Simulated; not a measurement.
CsCl-type SrTl

**What was measured.** A cell as deposited of cubic SrTl (space group Pm-3m), temperature not stated, from the Crystallography Open Database (1966), has a = 4.038 Å and 32.92 Å³/atom.

Method: PBE, scalar-relativistic; no spin polarisation; PAW, 420 eV, 8×8×8 k-mesh, Gaussian smearing of 0.05 eV; PAW files: the program's generated set soft_2.

```
Sr Tl
1.0
     4.11104    0.00000    0.00000
     0.00000    4.11104    0.00000
     0.00000    0.00000    4.11104
Sr Tl
1 1
Cartesian
  0.0000 0.0000 0.0000
  2.0555 2.0555 2.0555
```

The start was a prototype's sites filled with these elements; the Crystallography Open Database holds the compound in this structure.

The cell above was scaled in volume, its shape and atoms being fixed by the lattice's symmetry. Energies are counted from the cell above.

Cell and atoms are those of this level's equilibrium.

| V (Å³/atom) | ΔE (meV/atom) | P (GPa) |
| --- | --- | --- |
| 32.83 | 9.5 | 1.7 |
| 33.35 | 4.8 | 1.2 |
| 34.04 | 1.1 | 0.5 |
| 34.74 | 0.0 | 0.0 |
| 35.43 | 1.2 | -0.5 |
| 36.13 | ? | ? |
| 37.17 | 12.7 | -1.5 |
| 38.21 | 24.4 | -2.0 |

Task: Fill in the withheld row.

Result: ΔE (meV/atom): 4.4, P (GPa): -1.0.

Task: What do the points give for the equilibrium volume, the bulk modulus and its pressure derivative (third-order Birch–Murnaghan)?

Result: V0 = 34.72 Å³/atom, B0 = 27 GPa, B0′ = 4.6.

B0·V0 = 26.6 GPa × 34.72 Å³ = 5.76 eV/atom sets the scale: near the minimum ΔE ≈ ½ B0 V0 x², with x = V/V0 − 1, and a pressure of 0.27 GPa squeezes the volume by about 1 %. At the ends of the curve: x = −5.4 % predicts 8.5 meV/atom and the run gives 9.5; x = +10.1 % predicts 29.2 meV/atom and the run gives 24.4. Compression costs more and expansion less than the parabola says, since the crystal stiffens as it shrinks; B0′ measures that.

**Against experiment.** PBE gives 4.111 Å and 34.74 Å³/atom, +5.5 % in volume (+1.8 % in length) from the database's cell. PBE usually overestimates volumes, but by less than this. The static lattice also lacks zero-point motion and thermal expansion, roughly 1.3 to 3.4 % in volume at 300 K (room temperature assumed) by Grüneisen's rule, γ·3k_BT/(B0·V0) with γ of 1 to 2.5, so its own overestimate is larger than the figure. Spin–orbit coupling, left out, also moves the volume of such heavy elements' compounds. The database's entry may also be off.

Spin–orbit coupling, which matters for such heavy elements, is left out. The run is a metal.

Run times: 8 of the runs behind this (PBE single point; inputs of 2 atoms) took 1.4 to 10 s of wall time each (median 1.4 s), on 2 threads of Arm Neoverse V1. Launch command: `dft run input.yaml --threads 2 --pin off --max-ram 2662MiB --backend cpu --events-out ev --progress --plain --runs-dir out`. The hosts were shared, so the times are rough. The program was a development build.
